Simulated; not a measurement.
The system is SbAs.

```
Sb As
1.0
     2.03271    1.17359    3.71659
    -2.03271    1.17359    3.71659
     0.00000   -2.34718    3.71659
Sb As
1 1
Direct
  0.77090 0.77090 0.77090
  0.22910 0.22910 0.22910
```

The cell is a database's computed one.

Base run:

- Program: an electronic-structure code
- Functional: LDA
- Potentials or basis: built-in PAW
- Cutoff: 420 eV
- Density cutoff: 1680 eV
- k mesh: 6 × 6 × 6
- Occupations: fermi-dirac, width 0.05 eV
- Spin: spin-orbit coupling, no magnetisation

Its results: band gap on the k mesh none (metal or under the smearing width); pressure -3.1 GPa; largest force 0.054 eV/Å.

Problem. The run is repeated on the same cell with these changes: functional from LDA to r2SCAN; cutoff from 420 eV to 500 eV; density cutoff from 1680 eV to 2000 eV. What comes out?

Solution. Band gap on the k mesh none (metal or under the smearing width); pressure -0.2 GPa; largest force 0.116 eV/Å.

Caveats: the PAW data sets come from PBE, with cores solved anew for the run's functional, which leaves a small shift of forces and pressure.

Not every run made on this cell is shown here.

Run times: of two timed runs behind this (inputs of 2 atoms), the shorter took 20 s of wall time and the longer 2 min, on 2 threads of Intel Xeon Platinum 8259CL (Skylake/Cascade Lake) or Intel Xeon at 2.5 GHz (Skylake/Cascade Lake). The hosts were shared with other jobs. The program was a development build.
